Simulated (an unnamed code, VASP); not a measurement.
## Ni3Ge: VASP beside the unnamed code

The input INCAR:

```
PREC = Accurate
ENCUT = 520
EDIFF = 1E-7
ISMEAR = -1
SIGMA = 0.05
LREAL = F
LASPH = T
NELM = 120
ALGO = Normal
ISIF = 2
LWAVE = F
LCHARG = F
ISPIN = 2
MAGMOM = 0 1 1 1
LORBIT = 11
LMAXMIX = 4
GGA = PE
NBANDS = 34
```

File KPOINTS:

```
regular mesh
0
Gamma
  8 8 8
```

Contents of POSCAR:

```
Ni3Ge
1.0
    3.5303341067      0.0000000000      0.0000000000
    0.0000000000      3.5303341067      0.0000000000
    0.0000000000      0.0000000000      3.5303341067
Ge Ni
1 3
Direct
    0.0148160000      0.0061330000     -0.0041840000
    0.4906550000      0.4997770000      0.0035350000
   -0.0045840000      0.4970620000      0.5013130000
    0.4873970000      0.0024950000      0.4968110000
```

input.yaml

```yaml
crystal:
  lattice:
    - [3.5303341067, 0.0, 0.0]
    - [0.0, 3.5303341067, 0.0]
    - [0.0, 0.0, 3.5303341067]
  atoms:
    - { symbol: Ge, position: [0.014816, 0.006133, -0.004184] }
    - { symbol: Ni, position: [0.490655, 0.499777, 0.003535], spin: 1.0 }
    - { symbol: Ni, position: [-0.004584, 0.497062, 0.501313], spin: 1.0 }
    - { symbol: Ni, position: [0.487397, 0.002495, 0.496811], spin: 1.0 }
hamiltonian:
  xc: pbe
  pseudopotentials: { kind: paw }
magnetization:
  spin_polarized: true
kpoints:
  mp_grid: { grid: [8, 8, 8] }
scf:
  occupations: { method: fermi_dirac, width: 0.05 }
output:
  forces: true
  stress: true
  eigenvalues: true
```

Change from the starting cell: atoms moved at random, drawn with an rms of 0.05 Å.

Alike in both runs: task single point; functional PBE; k mesh 8 × 8 × 8; occupations fermi-dirac, width 0.05 eV; collinear spin, ferromagnetic start.

|  | VASP | unnamed code |
| --- | --- | --- |
| version | VASP 6.6.1 | unnamed code |
| potentials or method | VASP PAW PBE potentials, release 64 (Ge_d, Ni) | unnamed-code PAW |
| plane-wave cutoff (eV) | 520 | 420 |
| valence electrons in the cell | 44 | 68 |

```tsv
	VASP	unnamed code	unnamed code less VASP
gap on the k mesh at the Fermi level (eV)	none	none	-
pressure (GPa)	9.2	9.1	-0.15
largest component of the traceless stress (GPa)	0.11	0.10	-0.002
rms of the force components (eV/Å)	0.334	0.331	-0.0027
net moment per atom (μB)	0.00	0.00	0.000
```

Atom by atom the forces differ by 0.004 eV/Å (rms over components). A gap of «none» marks a metal or a gap that the smearing closes. The two sets of potentials don't hold the same shells in valence.

Caveats: the starting moments weren't kept (unnamed code).

Cost of the runs:

|  | VASP | unnamed code |
| --- | --- | --- |
| wall time | not given | 146 s |
| run on | 1 core | 2 threads |
| processor | Intel Xeon Platinum 8488C (Sapphire Rapids) | Arm Neoverse N1 |
| launch command | `mpirun -np 1 vasp_std > vasp.out` | `dft run input.yaml --threads 2 --pin off --max-ram 5120MiB --backend cpu --events-out ev --progress --plain --runs-dir out` |

Each run was timed once on a host shared with other jobs, which can slow it. A run may also have computed things that aren't shown. The unnamed code was a development build.
